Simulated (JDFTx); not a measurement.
# VS (P6_3/mmc) in JDFTx: reference runs

Reference runs on VS: the cell as given.

All numbers are computed with JDFTx 1.7.0 (patched build); they aren't measurements. Logs are shortened: lines on timing, memory, paths and dates and some standing lists are left out, and cuts for length are marked. The log counts tension as positive stress, the text compression.

## (1) The crystal as given

The structure is hexagonal, space group P6_3/mmc (No. 194). The conventional cell has a = 3.340 Å, b = 3.340 Å, c = 5.785 Å, α = 90.00°, β = 90.00°, γ = 120.00°. V (site symmetry -3m) has 6 S at 2.41 Å as nearest neighbours. S (site symmetry -6m2) has 6 V at 2.41 Å as nearest neighbours.

## (2) Single point, PBE, collinear spin, ferromagnetic start

VS.in

```
lattice \
    6.3116852563    -3.1558426281     0.0000000000 \
    0.0000000000     5.4660797725     0.0000000000 \
    0.0000000000     0.0000000000    10.9320656310
coords-type Lattice
ion V      0.0000000000     0.0000000000     0.5000000000 1
ion V      0.0000000000     0.0000000000     0.0000000000 1
ion S      0.6666666667     0.3333333333     0.7500000000 1
ion S      0.3333333333     0.6666666667     0.2500000000 1

ion-species pseudo/V.upf
ion-species pseudo/S.upf
elec-cutoff 42 336
elec-ex-corr gga-PBE
kpoint-folding 9 9 5
elec-smearing Fermi 0.0018374661
elec-n-bands 29
spintype z-spin
initial-magnetic-moments V 2 2
elec-initial-magnetization 4 no
electronic-SCF nIterations 100 energyDiffThreshold 1e-09
electronic-minimize nIterations 30 energyDiffThreshold 1e-7
converge-empty-states yes
forces-output-coords Cartesian

dump-name run.$VAR
dump End Ecomponents EigStats BandEigs Kpoints Forces Stress
```

Potentials or basis: PseudoDojo-SR-PBE-0.5-standard.

Started as:

```sh
> jdftx -c 1 -i VS.in -o VS.out
```

Output:

```text
*************** JDFTx 1.7.0 (patched build) ***************

Input parsed successfully to the following command list (including defaults):
[... the input with its defaults ...]

---------- Setting up symmetries ----------

Found 24 point-group symmetries of the bravais lattice
Found 24 space-group symmetries with basis
Applied RMS atom displacement 2.57673e-10 bohrs to make symmetries exact.

---------- Initializing the Grid ----------
R =
[      6.31169     -3.15584            0  ]
[            0      5.46608            0  ]
[            0            0      10.9321  ]
unit cell volume = 377.158
G =
[   0.995485   0.574743         -0  ]
[          0    1.14949          0  ]
[          0         -0   0.574748  ]
Minimum fftbox size, Smin = [  56  56  92  ]
Chosen fftbox size, S = [  56  56  96  ]

---------- Initializing tighter grid for wavefunction operations ----------
R =
[      6.31169     -3.15584            0  ]
[            0      5.46608            0  ]
[            0            0      10.9321  ]
unit cell volume = 377.158
G =
[   0.995485   0.574743         -0  ]
[          0    1.14949          0  ]
[          0         -0   0.574748  ]
Minimum fftbox size, Smin = [  40  40  64  ]
Chosen fftbox size, S = [  40  40  64  ]

---------- Exchange Correlation functional ----------
Initalized PBE GGA exchange.
Initalized PBE GGA correlation.

---------- Setting up pseudopotentials ----------
Width of ionic core gaussian charges (only for fluid interactions / plotting) set to 0

Reading pseudopotential file 'pseudo/V.upf':
  'V' pseudopotential, 'PBE' functional
  Generated using ONCVPSP code by D. R. Hamann
  13 valence electrons, 4 orbitals, 6 projectors, 1001 radial grid points, with lMax = 2
    3S    l: 0   occupation:  2.0   eigenvalue: -2.581105
    3P    l: 1   occupation:  6.0   eigenvalue: -1.618486
    3D    l: 2   occupation:  3.0   eigenvalue: -0.189795
    4S    l: 0   occupation:  2.0   eigenvalue: -0.172804
  Core radius for overlap checks: 1.61 bohrs.

Reading pseudopotential file 'pseudo/S.upf':
  'S' pseudopotential, 'PBE' functional
  Generated using ONCVPSP code by D. R. Hamann
  6 valence electrons, 2 orbitals, 6 projectors, 1001 radial grid points, with lMax = 2
    3S    l: 0   occupation:  2.0   eigenvalue: -0.634163
    3P    l: 1   occupation:  4.0   eigenvalue: -0.257567
  Core radius for overlap checks: 1.43 bohrs.

Initialized 2 species with 4 total atoms.

[... 32 lines left out ...]

-------- Electronic minimization -----------
Will mix electronic density at each iteration.
	FillingsUpdate:  mu: +0.614078160  nElectrons: 38.000000  magneticMoment: [ Abs: 4.64720  Tot: +4.55104 ]
	FillingsUpdate:  mu: +0.594118978  nElectrons: 38.000000  magneticMoment: [ Abs: 4.64720  Tot: +4.55104 ]
SCF: Cycle:  0   F: -163.488173069651566   dF: -1.079e-01   |Residual|: 4.638e-01   |deigs|: 5.926e-02
	FillingsUpdate:  mu: +0.540224012  nElectrons: 38.000000  magneticMoment: [ Abs: 3.81870  Tot: +3.77937 ]
SCF: Cycle:  1   F: -163.583056328884538   dF: -9.488e-02   |Residual|: 1.585e-01   |deigs|: 6.618e-02
	FillingsUpdate:  mu: +0.543363816  nElectrons: 38.000000  magneticMoment: [ Abs: 3.49464  Tot: +3.41786 ]
SCF: Cycle:  2   F: -163.596375387719263   dF: -1.332e-02   |Residual|: 6.783e-02   |deigs|: 6.748e-03
	FillingsUpdate:  mu: +0.539056500  nElectrons: 38.000000  magneticMoment: [ Abs: 3.07296  Tot: +2.99201 ]
SCF: Cycle:  3   F: -163.597948503630477   dF: -1.573e-03   |Residual|: 2.858e-02   |deigs|: 5.913e-03
	FillingsUpdate:  mu: +0.538583042  nElectrons: 38.000000  magneticMoment: [ Abs: 2.83912  Tot: +2.75984 ]
SCF: Cycle:  4   F: -163.598386564752843   dF: -4.381e-04   |Residual|: 2.621e-02   |deigs|: 1.320e-03
	FillingsUpdate:  mu: +0.538942234  nElectrons: 38.000000  magneticMoment: [ Abs: 2.51695  Tot: +2.43987 ]
SCF: Cycle:  5   F: -163.598953962817205   dF: -5.674e-04   |Residual|: 3.072e-02   |deigs|: 1.861e-03
	FillingsUpdate:  mu: +0.538760399  nElectrons: 38.000000  magneticMoment: [ Abs: 2.43577  Tot: +2.36061 ]
SCF: Cycle:  6   F: -163.599135475478306   dF: -1.815e-04   |Residual|: 3.042e-02   |deigs|: 6.452e-04
	FillingsUpdate:  mu: +0.538757770  nElectrons: 38.000000  magneticMoment: [ Abs: 3.08376  Tot: +2.98335 ]
SCF: Cycle:  7   F: -163.597895028602352   dF: +1.240e-03   |Residual|: 2.899e-02   |deigs|: 4.344e-03
[... 63 lines left out ...]
SCF: Cycle: 39   F: -163.601449142893898   dF: -4.529e-08   |Residual|: 4.818e-05   |deigs|: 1.776e-05
	FillingsUpdate:  mu: +0.535465171  nElectrons: 38.000000  magneticMoment: [ Abs: 0.00635  Tot: +0.00568 ]
SCF: Cycle: 40   F: -163.601449166628015   dF: -2.373e-08   |Residual|: 4.882e-05   |deigs|: 4.699e-06
	FillingsUpdate:  mu: +0.535465055  nElectrons: 38.000000  magneticMoment: [ Abs: 0.00445  Tot: +0.00398 ]
SCF: Cycle: 41   F: -163.601449181887546   dF: -1.526e-08   |Residual|: 3.214e-05   |deigs|: 1.256e-05
	FillingsUpdate:  mu: +0.535463425  nElectrons: 38.000000  magneticMoment: [ Abs: 0.00102  Tot: +0.00091 ]
SCF: Cycle: 42   F: -163.601449192193627   dF: -1.031e-08   |Residual|: 1.660e-05   |deigs|: 2.347e-05
	FillingsUpdate:  mu: +0.535463934  nElectrons: 38.000000  magneticMoment: [ Abs: 0.00164  Tot: +0.00146 ]
SCF: Cycle: 43   F: -163.601449194651480   dF: -2.458e-09   |Residual|: 1.063e-05   |deigs|: 6.071e-06
	FillingsUpdate:  mu: +0.535463907  nElectrons: 38.000000  magneticMoment: [ Abs: 0.00127  Tot: +0.00112 ]
SCF: Cycle: 44   F: -163.601449196466149   dF: -1.815e-09   |Residual|: 1.003e-05   |deigs|: 7.281e-06
	FillingsUpdate:  mu: +0.535463728  nElectrons: 38.000000  magneticMoment: [ Abs: 0.00069  Tot: +0.00062 ]
SCF: Cycle: 45   F: -163.601449197194171   dF: -7.280e-10   |Residual|: 2.514e-06   |deigs|: 7.196e-06
	FillingsUpdate:  mu: +0.535463818  nElectrons: 38.000000  magneticMoment: [ Abs: 0.00056  Tot: +0.00049 ]
SCF: Cycle: 46   F: -163.601449197647582   dF: -4.534e-10   |Residual|: 3.825e-06   |deigs|: 6.814e-06
SCF: Converged (|Delta E|<1.000000e-09 for 2 iters).

Setting wave functions to eigenvectors of Hamiltonian
Converging empty states (this may take a while):
EmptyStates: None of the convergence criteria satisfied.
|deigs|: 1.464e-04

# Stress tensor in Cartesian coordinates [Eh/a0^3]:
[  0.000308332            0            0  ]
[            0  0.000308332            0  ]
[            0            0 -0.000227089  ]

# Ionic positions in lattice coordinates:
ion V   0.000000000000000   0.000000000000000   0.500000000000000 1
ion V   0.000000000000000   0.000000000000000   0.000000000000000 1
ion S   0.666666666666667   0.333333333333333   0.750000000000000 1
ion S   0.333333333333333   0.666666666666667   0.250000000000000 1

# Forces in Cartesian coordinates:
force V  -0.000000000000000   0.000000000000000   0.000000000000000 1
force V  -0.000000000000000  -0.000000000000000   0.000000000000000 1
force S   0.000000000000000   0.000000000000000   0.000000000000000 1
force S   0.000000000000000  -0.000000000000000   0.000000000000000 1

# Energy components:
   Eewald =     -121.0725341276524034
       EH =       37.8083765790908615
     Eloc =     -130.3958216267260184
      Enl =        3.9335819240740153
      Exc =      -29.3437388041757714
 Exc_core =        6.1450069838893118
       KE =       69.3250045812964544
-------------------------------------
     Etot =     -163.6001244902035410
       TS =        0.0013247074440363
-------------------------------------
        F =     -163.6014491976475824

IonicMinimize: Iter:   0  F: -163.601449197647582  |grad|_K:  9.476e-37
IonicMinimize: Converged (|grad|_K<1.000000e-04).

#--- Lowdin population analysis ---
# oxidation-state V +0.429 +0.429
# magnetic-moments V +0.000 +0.000
# oxidation-state S -0.222 -0.222
# magnetic-moments S -0.000 -0.000

Dumping 'run.eigStats' ...
	eMin: -1.840692 at state 0 ( [ +0.000000 +0.000000 +0.000000 ] spin 1 )
	HOMO: +0.534082 at state 51 ( [ +0.111111 +0.111111 +0.000000 ] spin -1 )
	mu  : +0.535464
	LUMO: +0.535814 at state 11 ( [ +0.000000 +0.333333 +0.400000 ] spin 1 )
	eMax: +0.849425 at state 33 ( [ +0.333333 +0.333333 +0.000000 ] spin 1 )
	HOMO-LUMO gap: +0.001732
	Optical gap  : +0.006210 at state 69 ( [ +0.333333 +0.333333 +0.000000 ] spin -1 )
WARNING: the last solve of the electrons (or of bands or displaced states from it) ended unconverged.
Done!
```

Wall time 17 min (1 thread of Intel Xeon Platinum 8488C (Sapphire Rapids), shared host); peak memory 0.64 GiB.

Results:

```yaml
Free_energy: -4451.8222 eV
Pressure: -3.8 GPa
Band_gap_on_the_k_mesh: none (metal or under the smearing width)
Net_moment: 0.00 μB per cell
Absolute_moment: 0.00 μB per cell
```

Levels at points of the mesh, in eV from the Fermi level:
Spin up:
| k point | band 16 | band 17 | band 18 | band 19 | band 20 | band 21 | band 22 | band 23 |
| --- | --- | --- | --- | --- | --- | --- | --- | --- |
| (0.00, 0.00, 0.00) | -2.05 | -2.05 | -1.09 | -1.09 | -1.05 | -1.05 | 0.68 | 0.68 |
Spin down:
| k point | band 16 | band 17 | band 18 | band 19 | band 20 | band 21 | band 22 | band 23 |
| --- | --- | --- | --- | --- | --- | --- | --- | --- |
| (0.00, 0.00, 0.00) | -2.05 | -2.05 | -1.09 | -1.09 | -1.05 | -1.05 | 0.68 | 0.68 |

Caveat: the empty levels aren't tightly converged.
